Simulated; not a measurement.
## A short bond in LiC

```
CELL_PARAMETERS angstrom
-1.79576 2.40099 2.66538
1.79576 -2.40099 2.66538
1.79576 2.40099 -2.66538
ATOMIC_POSITIONS crystal
Li 0.73931 0.23931 0.50000
Li 0.26069 0.76069 0.50000
C 0.86974 0.00000 0.86974
C 0.13026 0.00000 0.13026
```

The cell is Materials Project entry mp-1378, used as a structure alone.

Its shortest bond, of 1.251 Å between atom 3 (C) and the nearest image of atom 4 (C), is scaled by moving both atoms along it, with the cell held and the other atoms too. The force apart is half the difference of the two atoms' forces along the bond; it holds the pull and push of their other neighbours too.

Level of theory: DFT with PBE, scalar-relativistic, in the program; a Γ-centred 7×7×7 k mesh, Fermi–Dirac smearing of 0.03 eV, no spin polarisation. LAPW: all electrons, basis error target 1 meV/atom; PAW: frozen-core files, cutoff 420 eV.

Energies are extrapolated to zero smearing and count from the unscaled cell; pressure is positive in compression; gaps take the mesh and a band path. No temperature or zero-point motion is included.

```csv
bond (Å),force apart (eV/Å),P LAPW (GPa),ΔE LAPW (eV/atom),P PAW − LAPW (GPa),ΔE PAW − LAPW (meV/atom),force PAW − LAPW (eV/Å)
1.251,0.45,1.57,0.000,0.02,0.0,0.021
1.126,?,19.09,0.218,0.01,0.7,0.009
0.876,100.47,98.2,3.270,-0.88,-16.8,-1.051
```

(1) What belongs in the row "1.126", column "force apart (eV/Å)"?

(2) How do the Löwdin populations by LAPW change from the unscaled cell to the last row, on the two atoms of the bond?

Answers

(1) 15.22.

(2) C3 2s 1.32 → 1.08, C3 2p 3.32 → 3.55, C4 2s 1.32 → 1.08, C4 2p 3.32 → 3.55 electrons an atom. These are projections on the shells that the free atoms fill; 0.12 e a cell lies outside them at the start and 0.16 e at the end.

Run times: 6 timed runs behind this (inputs of 4 atoms) took 1.7 to 75 s of wall time each (median 17 s), on one thread of AMD EPYC 7R43 (Zen 3). Launch command: `dft run input.yaml --threads 1 --pin off --max-ram 3072MiB --backend cpu --events-out ev --progress --plain --runs-dir out`. The hosts were shared, and the program was a development build.
